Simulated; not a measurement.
# KF: competing structures

Theory: DFT PBE, scalar-relativistic, plane waves, PAW. Settings: cutoff 420 eV, Γ-centred meshes spaced at most about 0.3 Å⁻¹ (2π included), Gaussian smearing. No spin polarisation.

Energies over the elements count from the elements' standard structures at the same level (F₂ as a molecule), with no fitted energy shifts.

Temperature and zero-point effects are left out. Only the structures computed here compete, so a lower one can exist. Kohn–Sham gaps at this level usually fall short of measured ones.

Invented guesses and database cells were relaxed alike, and ends that match in structure were merged. ΔE counts from the first row. Coordination counts F atoms around K (those within 1.25 times the shortest such distance or 1.15 times the sum of covalent radii). The ends were matched against large subsets of the Crystallography Open Database and the Materials Project, so a missing match doesn't prove that a structure is unreported.

| # | reached from | type and space group | atoms | Å³/atom | coordination | ΔE (meV/atom) | gap on mesh (eV) | in databases | checks |
| --- | --- | --- | --- | --- | --- | --- | --- | --- | --- |
| 1 | a cell as deposited in COD | rock salt, Fm-3m (No. 225) | 2 | 19.9 | K 6 | 0 | 5.97 | COD | no imaginary mode on a 4×4×4 q mesh |
| 2 | ScTe type (P6_3/mmc) | P6_3/mmc (No. 194) | 8 | 19.9 | K 6 | 18 | 5.74 | no match | - |
| 3 | LaI type (P6_3/mmc) | nickel arsenide, P6_3/mmc (No. 194) | 4 | 20.0 | K 6 | 41 | 5.90 | no match | - |
| 4 | random cell without symmetry | tungsten carbide, P-6m2 (No. 187) | 2 | 19.8 | K 6 | 62 | 5.65 | no match | - |
| 5 | CaSi type (Cmcm) | Cmcm (No. 63) | 4 | 19.7 | K 5 | 69 | 5.77 | no match | - |
| 6 | HgF type (I4/mmm) | I4/mmm (No. 139) | 4 | 29.3 | K 5 | 76 | 4.67 | no match | - |
| 7 | ordered vacancies on the cation sites of antifluorite | zinc blende, F-43m (No. 216) | 2 | 26.4 | K 4 | 85 | 5.06 | no match | no imaginary mode on a 4×4×4 q mesh |
| 8 | a Materials Project cell | caesium chloride, Pm-3m (No. 221) | 2 | 17.3 | K 8 | 103 | 6.27 | Materials Project | - |

The lowest: Space group Fm-3m (No. 225), cubic, a = 5.419 Å. Around K lie 6 F at 2.71 Å; F has 6 K at 2.71 Å. Its energy over the elements is −2.713 eV/atom. It is a structure that the Crystallography Open Database (COD) lists.

```
CELL_PARAMETERS angstrom
0.00000 2.70937 2.70937
2.70937 0.00000 2.70937
2.70937 2.70937 0.00000
ATOMIC_POSITIONS crystal
K 0.00000 0.00000 0.00000
F 0.50000 0.50000 0.50000
```

The second: Space group P6_3/mmc (No. 194), hexagonal, a = 3.783 Å, c = 12.857 Å. K on a site of symmetry -6m2 is surrounded by 6 F at 2.72 Å; K on a site of symmetry -3m is surrounded by 6 F at 2.70 Å; F has 6 K at 2.70–2.72 Å. Counting F atoms around K, the first and the second both have K 6. Shaken at random and relaxed again, row 1 came back. Cells without such a test can be saddle points.

```
K F
1.0
     3.78278    0.00000    0.00000
    -1.89139    3.27598    0.00000
     0.00000    0.00000   12.85683
K F
4 4
Direct
  0.33333 0.66667 0.25000
  0.66667 0.33333 0.75000
  0.00000 0.00000 0.00000
  0.00000 0.00000 0.50000
  0.33333 0.66667 0.62327
  0.66667 0.33333 0.12327
  0.33333 0.66667 0.87673
  0.66667 0.33333 0.37673
```

Some structure types and database cells were kept out of the candidates from the start, so a known form may be missing.
